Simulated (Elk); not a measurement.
# LiO (P4/mmm) in Elk: reference runs, part 2 of 3

Elk 11.2.3 (patched build). Earlier steps stand in the parts before.

## Step 4: Single point, PBE

Contents of elk.in:

```
tasks
  0
  33
  43
  53

xctype
  20

rgkmax
  10.0

gmaxvr
  20.0

lmaxapw
  10

lmaxo
  10

nrmtscf
  1.5

nxlo
  2

lorbcnd
  .true.

nempty
  8

epspot
  1e-06

epsengy
  1e-05

maxscl
  120

stype
  3

swidth
  0.001837466

tforce
  .true.

plot3d
  0 0 0
  1 0 0
  0 1 0
  0 0 1
  14 14 11

tshift
  .false.

sppath
  './'

avec
  5.04860365291 0.00000000000 0.00000000000
  0.00000000000 5.04860365291 0.00000000000
  0.00000000000 0.00000000000 4.02867311002

atoms
  2
  'O.in'
  1
  0.5000000000 0.5000000000 0.5000000000   0.000 0.000 0.000
  'Li.in'
  1
  0.0000000000 0.0000000000 0.0000000000   0.000 0.000 0.000

ngridk
  10 10 12
```

Contents of O.in:

```
 'O'                                        : spsymb
 'oxygen'                                   : spname
  -8.00000                                  : spzn
   29165.12205                              : spmass
  0.707107E-06    1.8000    30.4661    300    : rminsp, rmt, rmaxsp, nrmt
   4                                        : nstsp
   1   0   1   2.00000  T                   : nsp, lsp, ksp, occsp, spcore
   2   0   1   2.00000  F
   2   1   1   2.00000  F
   2   1   2   2.00000  F
   1                                        : apword
    0.1500   0  F                           : apwe0, apwdm, apwve
   0                                        : nlx
   3                                        : nlorb
   0   2                                    : lorbl, lorbord
    0.1500   0  F                           : lorbe0, lorbdm, lorbve
    0.1500   1  F
   1   2                                    : lorbl, lorbord
    0.1500   0  F                           : lorbe0, lorbdm, lorbve
    0.1500   1  F
   0   2                                    : lorbl, lorbord
    0.1500   0  F                           : lorbe0, lorbdm, lorbve
   -0.8727   0  T
```

Contents of Li.in:

```
 'Li'                                       : spsymb
 'lithium'                                  : spname
  -3.00000                                  : spzn
   12652.66898                              : spmass
  0.115470E-05    1.8000    55.0825    300    : rminsp, rmt, rmaxsp, nrmt
   2                                        : nstsp
   1   0   1   2.00000  F                   : nsp, lsp, ksp, occsp, spcore
   2   0   1   1.00000  F
   1                                        : apword
    0.1500   0  F                           : apwe0, apwdm, apwve
   0                                        : nlx
   3                                        : nlorb
   0   2                                    : lorbl, lorbord
    0.1500   0  F                           : lorbe0, lorbdm, lorbve
    0.1500   1  F
   1   2                                    : lorbl, lorbord
    0.1500   0  F                           : lorbe0, lorbdm, lorbve
    0.1500   1  F
   0   2                                    : lorbl, lorbord
    0.1500   0  F                           : lorbe0, lorbdm, lorbve
   -1.8784   0  T
```

Potentials or basis: APW+lo converged.

Launch:

```
$ OMP_NUM_THREADS=2 elk
```

INFO.OUT:

```text
┌─────────────────────────┐
│ Elk code version 11.2.3 │
└─────────────────────────┘

All units are atomic (Hartree, Bohr, etc.)

┌─────────────────────────────────────────────────┐
│ Ground-state run starting from atomic densities │
└─────────────────────────────────────────────────┘

Lattice vectors :
   5.048603653       0.000000000       0.000000000
   0.000000000       5.048603653       0.000000000
   0.000000000       0.000000000       4.028673110

Reciprocal lattice vectors :
   1.244539231       0.000000000       0.000000000
   0.000000000       1.244539231       0.000000000
   0.000000000       0.000000000       1.559616562

Unit cell volume      :    102.6844270
Brillouin zone volume :    2.415655622

Muffin-tin inner radius fraction :   0.1000000000E-01

Nuclei treated as point charges

Species : 1 (O)
 parameters loaded from : O.in
 name : oxygen
 nuclear charge    :   -8.000000000
 electronic charge :    8.000000000
 atomic mass :    29165.12205
 muffin-tin radius :    1.800000000
 number of radial points in muffin-tin :    449
 inner part over the whole radius :   0.9710419873E-02
 number on inner part of muffin-tin    :    312
 approximate nuclear radius :   0.5115538663E-04
 number of mesh points to nuclear radius :    140
 atomic positions (lattice), magnetic fields (Cartesian) :
  1 :   0.50000000  0.50000000  0.50000000    0.00000000  0.00000000  0.00000000

Species : 2 (Li)
 parameters loaded from : Li.in
 name : lithium
 nuclear charge    :   -3.000000000
 electronic charge :    3.000000000
 atomic mass :    12652.66898
 muffin-tin radius :    1.800000000
 number of radial points in muffin-tin :    449
 inner part over the whole radius :   0.9897013335E-02
 number on inner part of muffin-tin    :    308
 approximate nuclear radius :   0.4000070961E-04
 number of mesh points to nuclear radius :    122
 atomic positions (lattice), magnetic fields (Cartesian) :
  1 :   0.00000000  0.00000000  0.00000000    0.00000000  0.00000000  0.00000000

Total number of atoms per unit cell :    2
Total muffin-tin volume :    48.85804895
 ratio of muffin-tin to unit cell volume :   0.4758077769

Spin treatment :
 spin-unpolarised

Number of Bravais lattice symmetries :   16
Number of crystal symmetries         :   16
Crystal has inversion symmetry
Real symmetric eigensolver will be used

k-point grid :     10    10    12
k-point offset :    0.000000000       0.000000000       0.000000000
k-point set is reduced with full crystal symmetry group
Total number of k-points :      147

Muffin-tin radius times maximum |G+k| :    10.00000000
 using average radius
Maximum |G+k| for APW functions       :    5.555555556
Maximum (1/2)|G+k|²                   :    15.43209877
Maximum |G| for potential and density :    20.00000000
Constant for pseudocharge density :    9
 order of it for each species :   16  16
 order of it for pair densities of each species (exact exchange by exxq0 0: 20) :   16  16
Radial integration step length :    1

G-vector grid sizes :     35    35    27
Number of G-vectors :    13917

Maximum angular momentum used for
 APW functions            :   10
 outer part of muffin-tin :   10
 inner part of muffin-tin :    2

Total nuclear charge    :   -11.00000000
Total core charge       :    2.000000000
Total valence charge    :    9.000000000
Total excess charge     :    0.000000000
Total electronic charge :    11.00000000

Effective Wigner radius, rₛ :    1.306194237

Number of empty states         :     16
Total number of valence states :     21
Total number of core states    :      2

Conduction state local-orbitals added automatically
Third-order local-orbitals added for an l without core states : F
Total number of local-orbitals :    276

Exchange-correlation functional :     20     0     0
 Perdew-Burke-Ernzerhof, Phys. Rev. Lett. 77, 3865 (1996)
 gradient requirement :    1
 generalised gradient approximation (GGA)

Smearing type :    3
[... 16 lines left out ...]

Energies :
 Fermi                       :    -0.40025991858121E-01
 sum of occupied eigenvalues :     -42.355499388255
 electron kinetic            :      82.907191770199
 core electron kinetic       :      58.328249824462
 Coulomb                     :     -155.39045904369
 Coulomb potential           :     -110.31540033125
 nuclear-nuclear             :     -26.051800398055
 electron-nuclear            :     -149.21695289587
 Madelung                    :     -100.23275887807
 xc potential                :     -14.947290827202
 exchange                    :     -10.116391778523
 correlation                 :    -0.35142787706871
 electron entropic           :    -0.22711820593060E-03
 total energy                :     -82.951314047292

Density of states at Fermi energy :    20.55386502
 (states/Hartree/unit cell)
[... 6 lines left out ...]
Charges :
 core                        :    2.000000000
 valence                     :    9.000000000
 interstitial                :    1.282618285
 muffin-tins (core leakage)
  species : 1 (O)
   atom 1                    :    7.547175116     ( -0.9510226282E-06)
  species : 2 (Li)
   atom 1                    :    2.170206599     (   0.000000000    )
 total in muffin-tins        :    9.717381715
 total calculated charge     :    11.00000182
 total charge                :    11.00000000
 error                       :   0.1823532948E-05

┌─────────────────┐
│ Loop number : 2 │
└─────────────────┘

Energies :
 Fermi                       :    -0.38531996635494E-01
 sum of occupied eigenvalues :     -42.340804762879
 electron kinetic            :      82.473366378363
 core electron kinetic       :      58.202045908978
 Coulomb                     :     -155.38106220168
 Coulomb potential           :     -110.31487019773
 nuclear-nuclear             :     -26.051800398055
 electron-nuclear            :     -149.19830154181
 Madelung                    :     -100.22362710282
 xc potential                :     -14.499300943509
 exchange                    :     -10.114940357702
 correlation                 :    -0.35145230499806
 electron entropic           :    -0.22830085197048E-03
 total energy                :     -83.374316786870

Density of states at Fermi energy :    20.64333606
 (states/Hartree/unit cell)
[... 6 lines left out ...]
Charges :
 core                        :    2.000000000
 valence                     :    9.000000000
 interstitial                :    1.283866294
 muffin-tins (core leakage)
  species : 1 (O)
   atom 1                    :    7.545495468     ( -0.9510171992E-06)
  species : 2 (Li)
   atom 1                    :    2.170638238     (   0.000000000    )
 total in muffin-tins        :    9.716133706
 total calculated charge     :    11.00000182
 total charge                :    11.00000000
 error                       :   0.1822400760E-05

RMS change in Kohn-Sham potential (target) :    9.760821174     (  0.1000000000E-05)
Absolute change in total energy (target)   :   0.4230027396     (  0.1000000000E-04)

[... 12 loops left out; their totals and residuals stand in TOTENERGY.OUT and RMSDVS.OUT ...]

┌──────────────────┐
│ Loop number : 15 │
└──────────────────┘

Energies :
 Fermi                       :     0.88849784348391E-01
 sum of occupied eigenvalues :     -41.051728519880
 electron kinetic            :      82.576629736670
 core electron kinetic       :      58.300942708920
 Coulomb                     :     -154.95738850529
 Coulomb potential           :     -110.26210728730
 nuclear-nuclear             :     -26.051800398055
 electron-nuclear            :     -148.36047183584
 Madelung                    :     -99.826334861637
 xc potential                :     -13.366250969249
 exchange                    :     -10.048363167768
 correlation                 :    -0.35287473523653
 electron entropic           :    -0.34009138448643E-03
 total energy                :     -82.782336763007

Density of states at Fermi energy :    30.21511775
 (states/Hartree/unit cell)
[... 6 lines left out ...]
Charges :
 core                        :    2.000000000
 valence                     :    9.000000000
 interstitial                :    1.334413738
 muffin-tins (core leakage)
  species : 1 (O)
   atom 1                    :    7.470591563     ( -0.9507880518E-06)
  species : 2 (Li)
   atom 1                    :    2.194994699     (   0.000000000    )
 total in muffin-tins        :    9.665586262
 total calculated charge     :    11.00000170
 total charge                :    11.00000000
 error                       :   0.1696600966E-05

RMS change in Kohn-Sham potential (target) :   0.1740081822E-06 (  0.1000000000E-05)
Absolute change in total energy (target)   :   0.2689960738E-05 (  0.1000000000E-04)

Convergence targets achieved

┌──────────────────┐
│ Loop number : 16 │
└──────────────────┘

Energies :
 Fermi                       :     0.88849794648785E-01
 sum of occupied eigenvalues :     -41.051728284949
 electron kinetic            :      82.576629858104
 core electron kinetic       :      58.300942728892
 Coulomb                     :     -154.95738848774
 Coulomb potential           :     -110.26210727045
 nuclear-nuclear             :     -26.051800398055
 electron-nuclear            :     -148.36047180919
 Madelung                    :     -99.826334852517
 xc potential                :     -13.366250872606
 exchange                    :     -10.048363154895
 correlation                 :    -0.35287473678075
 electron entropic           :    -0.34009164755178E-03
 total energy                :     -82.782336612960

Density of states at Fermi energy :    30.21514110
 (states/Hartree/unit cell)
[... 6 lines left out ...]
Charges :
 core                        :    2.000000000
 valence                     :    9.000000000
 interstitial                :    1.334413737
 muffin-tins (core leakage)
  species : 1 (O)
   atom 1                    :    7.470591562     ( -0.9507883871E-06)
  species : 2 (Li)
   atom 1                    :    2.194994701     (   0.000000000    )
 total in muffin-tins        :    9.665586263
 total calculated charge     :    11.00000170
 total charge                :    11.00000000
 error                       :   0.1696601402E-05

┌──────────────────────────────┐
│ Self-consistent loop stopped │
└──────────────────────────────┘

Wrote STATE.OUT

Warning : forces can be off the total's slope at a low rgkmax or by a GGA

Forces :
 species :    1 (O)
  atom :    1
   Hellmann-Feynman          :     0.00000000    0.00000000    0.00000000
   IBS                       :    -0.00000000    0.00000000    0.00000000
   total force               :     0.00000000    0.00000000    0.00000000
   total magnitude           :     0.00000000
 species :    2 (Li)
  atom :    1
   Hellmann-Feynman          :     0.00000000   -0.00000000    0.00000000
   IBS                       :     0.00000000    0.00000000    0.00000000
   total force               :     0.00000000    0.00000000    0.00000000
   total magnitude           :     0.00000000
```

Wall time 2 min (2 threads of Arm Neoverse V2, shared host); peak memory 0.17 GiB.

Results:

| Property | Result |
| --- | --- |
| Free energy | -2252.6221 eV |
| Band gap on the k mesh | none (metal or under the smearing width) |
| Density of states at the Fermi level | 1.11 states/eV per cell |

Caveat: an odd number of electrons without spin polarisation forces a metal; a magnetic or distorted state may lie lower.

[end of part 2 of 3]
